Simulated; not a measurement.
Sensitivity of the gradients in Li2SnH10O8 to the input

This input was run with an electronic-structure code:

```yaml
crystal:
  lattice:
    - [6.1028, 0.0, 0.0]
    - [0.0, 10.4708, 0.0]
    - [-2.8399677473, 0.0, 5.285658264]
  atoms:
    - { symbol: Li, position: [0.8260925354, 0.5649244039, 0.1563108167] }
    - { symbol: Li, position: [0.1739074646, 0.0649244039, 0.3436891833] }
    - { symbol: Li, position: [0.1739074646, 0.4350755961, 0.8436891833] }
    - { symbol: Li, position: [0.8260925354, 0.9350755961, 0.6563108167] }
    - { symbol: Sn, position: [0.5, 0.5, 0.5] }
    - { symbol: Sn, position: [0.5, 0.0, 0.0] }
    - { symbol: H, position: [0.4307349647, 0.623293218, 0.1095640454] }
    - { symbol: H, position: [0.5692650353, 0.123293218, 0.3904359546] }
    - { symbol: H, position: [0.5692650353, 0.376706782, 0.8904359546] }
    - { symbol: H, position: [0.4307349647, 0.876706782, 0.6095640454] }
    - { symbol: H, position: [0.3468824061, 0.291431113, 0.2124047893] }
    - { symbol: H, position: [0.6531175939, 0.791431113, 0.2875952107] }
    - { symbol: H, position: [0.6531175939, 0.708568887, 0.7875952107] }
    - { symbol: H, position: [0.3468824061, 0.208568887, 0.7124047893] }
    - { symbol: H, position: [0.1975334169, 0.6959942611, 0.3697907949] }
    - { symbol: H, position: [0.8024665831, 0.1959942611, 0.1302092051] }
    - { symbol: H, position: [0.8024665831, 0.3040057389, 0.6302092051] }
    - { symbol: H, position: [0.1975334169, 0.8040057389, 0.8697907949] }
    - { symbol: H, position: [0.85650955, 0.3746088328, 0.3490426085] }
    - { symbol: H, position: [0.14349045, 0.8746088328, 0.1509573915] }
    - { symbol: H, position: [0.14349045, 0.6253911672, 0.6509573915] }
    - { symbol: H, position: [0.85650955, 0.1253911672, 0.8490426085] }
    - { symbol: H, position: [0.0222313868, 0.3681129631, 0.195302411] }
    - { symbol: H, position: [0.9777686132, 0.8681129631, 0.304697589] }
    - { symbol: H, position: [0.9777686132, 0.6318870369, 0.804697589] }
    - { symbol: H, position: [0.0222313868, 0.1318870369, 0.695302411] }
    - { symbol: O, position: [0.5873595356, 0.6167803118, 0.2708017946] }
    - { symbol: O, position: [0.4126404644, 0.1167803118, 0.2291982054] }
    - { symbol: O, position: [0.4126404644, 0.3832196882, 0.7291982054] }
    - { symbol: O, position: [0.5873595356, 0.8832196882, 0.7708017946] }
    - { symbol: O, position: [0.2837617431, 0.3802842935, 0.1905271305] }
    - { symbol: O, position: [0.7162382569, 0.8802842935, 0.3094728695] }
    - { symbol: O, position: [0.7162382569, 0.6197157065, 0.8094728695] }
    - { symbol: O, position: [0.2837617431, 0.1197157065, 0.6905271305] }
    - { symbol: O, position: [0.1730594899, 0.6055584784, 0.3997368095] }
    - { symbol: O, position: [0.8269405101, 0.1055584784, 0.1002631905] }
    - { symbol: O, position: [0.8269405101, 0.3944415216, 0.6002631905] }
    - { symbol: O, position: [0.1730594899, 0.8944415216, 0.8997368095] }
    - { symbol: O, position: [0.8478996414, 0.369716116, 0.1764050956] }
    - { symbol: O, position: [0.1521003586, 0.869716116, 0.3235949044] }
    - { symbol: O, position: [0.1521003586, 0.630283884, 0.8235949044] }
    - { symbol: O, position: [0.8478996414, 0.130283884, 0.6764050956] }
kpoints:
  mp_grid: { grid: [4, 2, 4] }
scf:
  occupations: { method: gaussian, width: 0.1 }
hamiltonian:
  xc: pbe
  pseudopotentials: { kind: paw, source: dft }
output:
  forces: true
  stress: true
  populations: true
  efg:
    quadrupole_moments_barn: { Li: -0.0401, Sn: -0.132, H: 0.00285783, O: -0.02558 }
    contact_densities: true
```

The quadrupole moment typed for Sn is that of the 23.9 keV Mössbauer state of ¹¹⁹Sn; the ground state has I = 1/2 and no quadrupole moment.

It converged. Of its output the block on the nuclei alone is shown, without the SCF iterations, energies, forces and stress (one atom of each set):

```
--- PAW observables at the nuclei: V_zz in 10²¹ V/m², potentials from the cell's mean, atoms counted from 1 ---
  atom   1  Li V_zz =    +0.124635   η = 0.0901   by run symmetry: allowed   C_q = -0.1208 MHz
            electrostatic potential = -167.290486 V   contact ρ = 94.600830 e/Å³
  atom   5  Sn V_zz =    -3.961037   η = 0.8936   by run symmetry: allowed   C_q = +12.6426 MHz
            electrostatic potential = -8170.206712 V   contact ρ = 1309580.175710 e/Å³
  atom   7  H  V_zz =    +3.158780   η = 0.0794   by run symmetry: allowed   C_q = +0.2183 MHz
            electrostatic potential = -36.401224 V   contact ρ = 2.919533 e/Å³
  atom  11  H  V_zz =    +3.148720   η = 0.0546   by run symmetry: allowed   C_q = +0.2176 MHz
            electrostatic potential = -36.302568 V   contact ρ = 2.882412 e/Å³
  atom  15  H  V_zz =    +3.251838   η = 0.0547   by run symmetry: allowed   C_q = +0.2247 MHz
            electrostatic potential = -36.208744 V   contact ρ = 2.921080 e/Å³
  atom  19  H  V_zz =    +2.302016   η = 0.0824   by run symmetry: allowed   C_q = +0.1591 MHz
            electrostatic potential = -35.921998 V   contact ρ = 2.721286 e/Å³
  atom  23  H  V_zz =    +2.239956   η = 0.0893   by run symmetry: allowed   C_q = +0.1548 MHz
            electrostatic potential = -35.935790 V   contact ρ = 2.705236 e/Å³
  atom  27  O  V_zz =    -9.457566   η = 0.8940   by run symmetry: allowed   C_q = +5.8497 MHz
            electrostatic potential = -618.380953 V   contact ρ = 2158.380168 e/Å³
  atom  31  O  V_zz =    +9.811082   η = 0.7525   by run symmetry: allowed   C_q = -6.0684 MHz
            electrostatic potential = -618.234107 V   contact ρ = 2158.005781 e/Å³
  atom  35  O  V_zz =    +9.521002   η = 0.8394   by run symmetry: allowed   C_q = -5.8889 MHz
            electrostatic potential = -618.177661 V   contact ρ = 2158.121921 e/Å³
  atom  39  O  V_zz =    -9.770644   η = 0.9745   by run symmetry: allowed   C_q = +6.0434 MHz
            electrostatic potential = -617.773354 V   contact ρ = 2157.040121 e/Å³
```

Task: Can these gradients be trusted, and how do they compare with a run on standard settings?

Result: As results of these settings, within the limits told below. Against the standard input the change is `scf.occupations.method`: fermi_dirac → gaussian; `scf.occupations.width`: 0.02 → 0.1; `hamiltonian.pseudopotentials`: {kind: paw} → {kind: paw, source: dft}. A site carries the number of its first atom; V_zz in 10²¹ V/m².

```tsv
site	V_zz standard	η standard	V_zz here	η here
Li	0.14	0.12	0.12	0.09
Sn	-3.82	0.94	-3.96	0.89
H7	3.30	0.08	3.16	0.08
H11	3.29	0.05	3.15	0.05
H15	3.40	0.05	3.25	0.05
H19	2.43	0.08	2.30	0.08
H23	2.37	0.08	2.24	0.09
O27	-9.56	0.90	-9.46	0.89
O31	9.96	0.75	9.81	0.75
O35	9.67	0.83	9.52	0.84
O39	-9.92	0.97	-9.77	0.97
```

The largest change of V_zz is on O39, from -9.92 to -9.77. In per cent, |V_zz| changes by +4 on Sn, -5 to -4 on H, -2 to -1 on O (all sites that start above 0.5). The cutoff that the program takes moves with it, from 420 to 930 eV. The changed run reads another set of PAW files, with 172 valence electrons a neutral cell instead of 156.

On the reference run: Without spin–orbit coupling (the program notes it for Sn) the gradients can shift by some per cent, and by up to a factor of two, as the program warns. With these PAW files V_zz is typically within 2 to 3 % of all-electron values, but misses above 10 % occur on Li. The lattice is static: at room temperature water may turn and average the couplings of its hydrogen.

Timing: of two timed runs behind this (inputs of 42 atoms), the shorter took 63 s of wall time and the longer 65 s, on 4 threads of Intel Xeon 6975P-C (Granite Rapids). Launch command: `dft run input.yaml --threads 4 --pin off --max-ram 8192MiB --backend cpu --events-out ev --progress --plain --runs-dir out`. The hosts were shared, and the program was a development build.
